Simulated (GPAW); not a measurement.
A run of GPAW 26.7.0 is set up as follows.

Contents of run.py:

```python
from ase import Atoms
from ase.dft.bandgap import bandgap
from ase.io import write
from ase.units import GPa
from gpaw import GPAW, PW

atoms = Atoms(['Lu', 'Te'],
              cell=[[0.0, 2.9805, 2.9805],
                    [2.9805, 0.0, 2.9805],
                    [2.9805, 2.9805, 0.0]],
              scaled_positions=[[0.0, 0.0, 0.0],
                                [0.5, 0.5, 0.5]],
              pbc=True)

calc = GPAW(mode=PW(800),
            xc='PBE',
            kpts={'size': (8, 8, 8), 'gamma': True},
            occupations={'name': 'methfessel-paxton', 'order': 0, 'width': 0.02},
            nbands=30,
            convergence={'density': 1e-05, 'energy': 1e-05},
            maxiter=150,
            txt='gpaw.txt')
atoms.calc = calc
energy = atoms.get_potential_energy()
forces = atoms.get_forces()
stress = atoms.get_stress()
calc.write('gs.gpw')
write('result.traj', atoms)
print(f'Energy: {energy:.6f} eV')
print('Forces (eV/A):')
print(forces.round(4))
print('Stress (GPa):', (stress / GPa).round(3))
print('Fermi level:', round(calc.get_fermi_level(), 4), 'eV')
print(f'Gap: {bandgap(calc)[0]:.4f} eV, direct: {bandgap(calc, direct=True)[0]:.4f} eV')
```

Potentials or basis: GPAW PAW data sets (gpaw-data 1.2.1), pw.

Command:

```console
$ OMP_NUM_THREADS=1 python run.py
```

(1) Estimate the pressure.

(2) What does it give for the band gap on the k mesh?

## Answers

(1) 3.0 GPa.

(2) none (metal or under the smearing width).

Caveat: one-centre terms of the f shell are cut off.

The PBE single point behind this (2 atoms in its input) needed 45 s of wall time on one thread of Arm Neoverse V1. The host was shared with other jobs, which can slow a run.
